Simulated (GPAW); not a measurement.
Write an ASE script for GPAW 26.7.0 that does the following.

```yaml
Task: relaxation of cell and atoms
Functional: PBEsol
Potentials_or_basis: PAW data sets generated in the run's folder for this functional
Cutoff: 600 eV
Basis: pw
k_mesh: 9 × 9 × 9
Occupations: fermi-dirac, width 0.05 eV
Spin: no spin polarisation
Target_pressure: 10 GPa
Maxiter: 150
Optimizer: BFGS
Fmax: 0.02 eV/Å
Max_steps: 60
Target_pressure: 10 GPa
Convergence: density=1e-05 forces=0.0001
```

Crystal: Sn.

```
Sn
1.0
    -2.02919    2.02919    1.66076
     2.02919   -2.02919    1.66076
     2.02919    2.02919   -1.66076
Sn
1
Direct
  0.00000 0.00000 0.00000
```

This isn't the form of Sn at room conditions, which is tetragonal (white tin).

The input as run:

run.py

```python
from ase import Atoms
from ase.filters import FrechetCellFilter
from ase.io import write
from ase.optimize import BFGS
from ase.units import GPa
from gpaw import GPAW, PW, setup_paths

setup_paths.insert(0, '.')

atoms = Atoms(['Sn'],
              cell=[[-2.029189411, 2.029189411, 1.6607599896],
                    [2.029189411, -2.029189411, 1.6607599896],
                    [2.029189411, 2.029189411, -1.6607599896]],
              scaled_positions=[[0.0, 0.0, 0.0]],
              pbc=True)

calc = GPAW(mode=PW(600),
            xc='PBEsol',
            kpts={'size': (9, 9, 9), 'gamma': True},
            occupations={'name': 'fermi-dirac', 'width': 0.05},
            nbands=14,
            convergence={'density': 1e-05, 'forces': 0.0001},
            maxiter=150,
            txt='gpaw.txt')
atoms.calc = calc
opt = BFGS(FrechetCellFilter(atoms, scalar_pressure=10 * GPa), trajectory='relax.traj', logfile='-')
done = opt.run(fmax=0.02, steps=60)
calc.write('gs.gpw')
write('result.traj', atoms)
print('Converged:', done)
print('Cell:', atoms.cell.cellpar().round(4))
print('Volume:', round(atoms.get_volume(), 4))
print(atoms.get_scaled_positions().round(5))
```

Potentials or basis: PAW data sets generated in the run's folder for this functional, pw.

Command:

```bash
$ gpaw-setup -f PBEsol Sn
$ OMP_NUM_THREADS=1 python run.py
```

It gave:

| Item | Value |
| --- | --- |
| Relaxed volume | 22.88 Å³/atom |
| Relaxed cell | a = 3.105 Å, b = 3.105 Å, c = 3.105 Å, α = 106.83°, β = 106.83°, γ = 114.90° |
| Space group after relaxing (to 0.05 Å) | I4/mmm (No. 139) |
| Energy change on relaxing (the enthalpy is what falls) | +67.2 meV/atom |
| Ionic steps | 9 |
| Pressure after relaxing | 10.0 GPa |
| Band gap on the k mesh | none (metal or under the smearing width) |

Caveat: the real-space grid changes only in steps as the cell moves; the volume moved by over 15 % at a fixed basis, so the end points are rough.

It took 100 s on 1 thread of Arm Neoverse V2 (shared host), peak memory 0.25 GiB.
